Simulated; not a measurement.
# Debugging a calculation of SnAu

Intended: SnAu, PBEsol, plane waves and PAW. The input:

```yaml
crystal:
  lattice:
    - [4.3139984447, 0.0, 0.0]
    - [-2.1569992223, 3.736032245, 0.0]
    - [0.0, 0.0, 5.512]
  atoms:
    - { symbol: Sn, position: [0.3333333333, 0.6666666667, 0.25] }
    - { symbol: Sn, position: [0.6666666667, 0.3333333333, 0.75] }
    - { symbol: Au, position: [0.0, 0.0, 0.0] }
    - { symbol: Au, position: [0.0, 0.0, 0.5], spin: 2.0 }
basis:
  ecutwfc: 420
kpoints:
  mp_grid: { grid: [12, 12, 8] }
hamiltonian:
  xc: pbesol
scf:
  occupations: { method: gaussian, width: 0.1 }
output:
  forces: true
  stress: true
  eigenvalues: true
  populations: true
magnetization:
  spin_polarized: false
```

Command:

```bash
dft run input.yaml --threads 1 --pin off --max-ram 2560MiB --backend cpu --events-out ev --progress --plain --runs-dir out
```

From the log:

```text
Error: inconsistent input (magnetization.spin_polarized): false but per-atom `spin:`, `per_species`, `initial_magnetization`, `magnetic_field`, or `spin_locking` is set
```

Task: Name the fault and the cure.

Result: The fault is starting moments without spin polarisation. Moments need two spin channels. The cure is the moments removed, as this run is meant to be without spin (a magnetic crystal would need spin polarisation switched on instead).

The change to the input:

```diff
 crystal:
   atoms:
-    - { symbol: Au, position: [0.0, 0.0, 0.5], spin: 2.0 }
+    - { symbol: Au, position: [0.0, 0.0, 0.5] }
-magnetization:
-  spin_polarized: false
```

With the mended input the run converges and gives no gap, a pressure of 1.58 GPa.

The mended run took 22 s on 1 thread of Arm Neoverse V2 (shared host), peak memory 0.49 GiB.